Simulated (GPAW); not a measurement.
A run of GPAW 26.7.0 is set up as follows.

Contents of run.py:

```python
import numpy as np
from ase.dft.bandgap import bandgap
from ase.io import read, write
from ase.units import Bohr
from gpaw import GPAW, PW
from gpaw.elf import elf_from_dft_calculation

atoms = read('TiNi.cif')
atoms.set_initial_magnetic_moments([1.0, -1.0])

calc = GPAW(mode=PW(600),
            xc={'name': 'vdW-DF2', 'backend': 'libvdwxc'},
            kpts={'size': (9, 9, 9), 'gamma': True},
            occupations={'name': 'fermi-dirac', 'width': 0.1},
            nbands=27,
            convergence={'density': 1e-05, 'energy': 1e-05},
            maxiter=75,
            txt='gpaw.txt')
atoms.calc = calc
energy = atoms.get_potential_energy()
forces = atoms.get_forces()
calc.write('gs.gpw')
write('result.traj', atoms)
print(f'Energy: {energy:.6f} eV')
print('Forces (eV/A):')
print(forces.round(4))
print('Moments:', calc.get_magnetic_moments().round(3))
print('Fermi level:', round(calc.get_fermi_level(), 4), 'eV')
print(f'Gap: {bandgap(calc)[0]:.4f} eV, direct: {bandgap(calc, direct=True)[0]:.4f} eV')

# fields on the real-space grid
write('density.cube', atoms, data=calc.get_pseudo_density() * Bohr**3)
write('potential.cube', atoms, data=calc.get_electrostatic_potential())
write('spin.cube', atoms, data=(calc.get_pseudo_density(spin=0) - calc.get_pseudo_density(spin=1)) * Bohr**3)
write('elf.cube', atoms, data=elf_from_dft_calculation(calc).data)

dense = calc.fixed_density(kpts={'size': (13, 13, 13), 'gamma': True}, update_fermi_level=True,
                           nbands=38, convergence={'bands': 'CBM+6.0', 'eigenstates': 1e-6}, txt='dos.txt')
ef = dense.get_fermi_level()
dos = dense.dos(shift_fermi_level=False)
energies = np.linspace(ef - 14, ef + 6, 401)
spins = [0, 1]
columns = [energies] + [dos.raw_dos(energies, spin=s, width=0.0) for s in spins]
for symbol, l in [('Ni', 0), ('Ni', 1), ('Ni', 2), ('Ti', 0), ('Ti', 1), ('Ti', 2)]:
    for s in spins:
        columns.append(sum(dos.raw_pdos(energies, a=a.index, l=l, spin=s, width=0.0)
                           for a in atoms if a.symbol == symbol))
np.savetxt('dos.dat', np.array(columns).T, fmt='%.4f')
print('Fermi level on the dense mesh:', round(ef, 4), 'eV')
```

The input TiNi.cif:

```cif
data_TiNi
_cell_length_a 2.94768191
_cell_length_b 2.94768191
_cell_length_c 2.94768191
_cell_angle_alpha 90.00000000
_cell_angle_beta 90.00000000
_cell_angle_gamma 90.00000000
_space_group_name_H-M_alt 'Pm-3m'
_space_group_name_Hall '-P 4 2 3'
_space_group_IT_number 221
loop_
_space_group_symop_operation_xyz
'x,y,z'
'-x,-y,-z'
'-y,x,z'
'y,-x,-z'
'-x,-y,z'
'x,y,-z'
'y,-x,z'
'-y,x,-z'
'x,-y,-z'
'-x,y,z'
'-y,-x,-z'
'y,x,z'
'-x,y,-z'
'x,-y,z'
'y,x,-z'
'-y,-x,z'
'z,x,y'
'-z,-x,-y'
'z,-y,x'
'-z,y,-x'
'z,-x,-y'
'-z,x,y'
'z,y,-x'
'-z,-y,x'
'-z,x,-y'
'z,-x,y'
'-z,-y,-x'
'z,y,x'
'-z,-x,y'
'z,x,-y'
'-z,y,x'
'z,-y,-x'
'y,z,x'
'-y,-z,-x'
'x,z,-y'
'-x,-z,y'
'-y,z,-x'
'y,-z,x'
'-x,z,y'
'x,-z,-y'
'-y,-z,x'
'y,z,-x'
'-x,-z,-y'
'x,z,y'
'y,-z,-x'
'-y,z,x'
'x,-z,y'
'-x,z,-y'
loop_
_atom_site_label
_atom_site_type_symbol
_atom_site_symmetry_multiplicity
_atom_site_Wyckoff_symbol
_atom_site_fract_x
_atom_site_fract_y
_atom_site_fract_z
_atom_site_occupancy
Ni1 Ni 1 a 0.0000000000 0.0000000000 0.0000000000 1
Ti1 Ti 1 b 0.5000000000 0.5000000000 0.5000000000 1
```

Potentials or basis: GPAW PAW data sets (gpaw-data 1.2.1), pw.

Run with:

```console
$ OMP_NUM_THREADS=1 python run.py
```

Question: Predict the density of states at the Fermi level.

Answer: 2.62 states/eV per cell.

Question: Estimate the band gap on the k mesh.

Answer: None (metal or under the smearing width).

Question: What does it give for the net moment?

Answer: 0.00 μB per cell.

States per cell in windows of 0.5 eV (zero at the Fermi level; states under -8 eV left out):
| from (eV) | up | down |
| --- | --- | --- |
| -8.0 | 0.01 | 0.01 |
| -7.5 | 0.03 | 0.03 |
| -7.0 | 0.04 | 0.04 |
| -6.5 | 0.05 | 0.05 |
| -6.0 | 0.07 | 0.07 |
| -5.5 | 0.10 | 0.10 |
| -5.0 | 0.21 | 0.21 |
| -4.5 | 0.31 | 0.31 |
| -4.0 | 0.70 | 0.70 |
| -3.5 | 0.78 | 0.78 |
| -3.0 | 1.54 | 1.54 |
| -2.5 | 1.48 | 1.48 |
| -2.0 | 0.54 | 0.54 |
| -1.5 | 0.18 | 0.18 |
| -1.0 | 0.38 | 0.38 |
| -0.5 | 0.57 | 0.57 |
| 0.0 | 0.82 | 0.82 |
| 0.5 | 0.72 | 0.72 |
| 1.0 | 0.58 | 0.58 |
| 1.5 | 0.42 | 0.42 |
| 2.0 | 0.94 | 0.94 |
| 2.5 | 0.32 | 0.32 |
| 3.0 | 0.10 | 0.10 |
| 3.5 | 0.13 | 0.13 |
| 4.0 | 0.25 | 0.25 |
| 4.5 | 0.18 | 0.18 |
| 5.0 | 0.15 | 0.15 |
| 5.5 | 0.13 | 0.13 |

Caveat: the PAW data sets were made with another functional, which shifts forces and pressure a little.

Run time: the GPAW run behind this (2 atoms in its input) needed 4.7 min on one thread of Arm Neoverse V1. The host was shared with other jobs.
